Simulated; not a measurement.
**KAsF6: short molecular dynamics**

An exercise on one series of results from a longer session: the logs are not shown, and one member is left open.

Method: DFT PBE, scalar-relativistic, plane waves, PAW.

### The system as given

It takes space group R-3 (No. 148, trigonal). Conventional cell: a = 7.348 Å, b = 7.348 Å, c = 7.274 Å, α = 90.00°, β = 90.00°, γ = 120.00°. Around K (site symmetry -3) lie 12 F at 2.88 to 2.98 Å. As (site symmetry -3) is surrounded by 6 F at 1.71 Å. Around F (site symmetry 1) lie 1 As at 1.71 Å.

As a file:

```
CELL_PARAMETERS angstrom
3.67400 2.12118 2.42467
-3.67400 2.12118 2.42467
0.00000 -4.24237 2.42467
ATOMIC_POSITIONS crystal
K 0.50000 0.50000 0.50000
As 0.00000 0.00000 0.00000
F 0.26730 0.22539 0.92160
F 0.92160 0.26730 0.22539
F 0.22539 0.92160 0.26730
F 0.73270 0.77461 0.07840
F 0.07840 0.73270 0.77461
F 0.77461 0.07840 0.73270
```

The structure comes from the Crystallography Open Database.

The first run:

input.yaml reads:

```yaml
crystal:
  lattice:
    - [3.6739989896, 2.1211843056, 2.42467]
    - [-3.6739989896, 2.1211843056, 2.42467]
    - [0.0, -4.2423686113, 2.42467]
  atoms:
    - { symbol: K, position: [0.5, 0.5, 0.5] }
    - { symbol: As, position: [0.0, 0.0, 0.0] }
    - { symbol: F, position: [0.2673, 0.22539, 0.9216] }
    - { symbol: F, position: [0.9216, 0.2673, 0.22539] }
    - { symbol: F, position: [0.22539, 0.9216, 0.2673] }
    - { symbol: F, position: [0.7327, 0.77461, 0.0784] }
    - { symbol: F, position: [0.0784, 0.7327, 0.77461] }
    - { symbol: F, position: [0.77461, 0.0784, 0.7327] }
basis:
  ecutwfc: 420
kpoints:
  mp_grid: { grid: [6, 6, 6] }
hamiltonian:
  xc: pbe
scf:
  occupations: { method: gaussian, width: 0.1 }
output:
  forces: true
  stress: true
  eigenvalues: true
```

Run with:

```console
$ dft run input.yaml --threads 4 --pin off --max-ram 5120MiB --backend cpu --events-out ev --progress --plain --runs-dir out
```

Among the steps run: Probe: one point at the start; The perfect supercell on the trajectory's mesh; Dynamics at 450 K; More of the same log: dynamics (nve) at 450 K, volume x 1.01.

One table of the session follows, with a row left open; its other results are not shown here.

It belongs to the step «Traces and frames». Pair distribution functions g(r) over the second half, up to half the cell's height:

```
r (Å)  F-K
 1.55  0.0
 1.65  0.0
 1.75  0.0
 1.85  0.0
 1.95  0.0
 2.05  0.0
 2.15  0.0
 2.25  0.0
 2.35  0.0
 2.45    ?
 2.55  1.3
 2.65  2.5
 2.75  2.5
 2.85  3.6
```

**Question.** Estimate the row for r (Å) = 2.45.

Worked estimate for «F-K». A straight line through the neighbours (2.35, 0.0) and (2.55, 1.3) gives 0.0 + (1.3 − 0.0) × (2.45 − 2.35) / (2.55 − 2.35) = 0.7; a parabola fitted to 4 rows on both sides gives 0.4.

As computed: F-K: 0.4. In «F-K» the line misses by +0.3 and the parabola by 0.0.

To keep in mind: Warnings in the runs' records: symmetry auto disabled, stress scf threshold loose.

Wall time of the runs, where recorded: PBE single point (2 runs, 8 to 16 atoms), 1.5 to 1.9 s each; PBE dynamics run (16 atoms), 76 s. They ran on 4 threads of Intel Xeon 6975P-C (Granite Rapids). The times give a sense of scale, and aren't a controlled comparison. The hosts were shared, and the program was a development build.
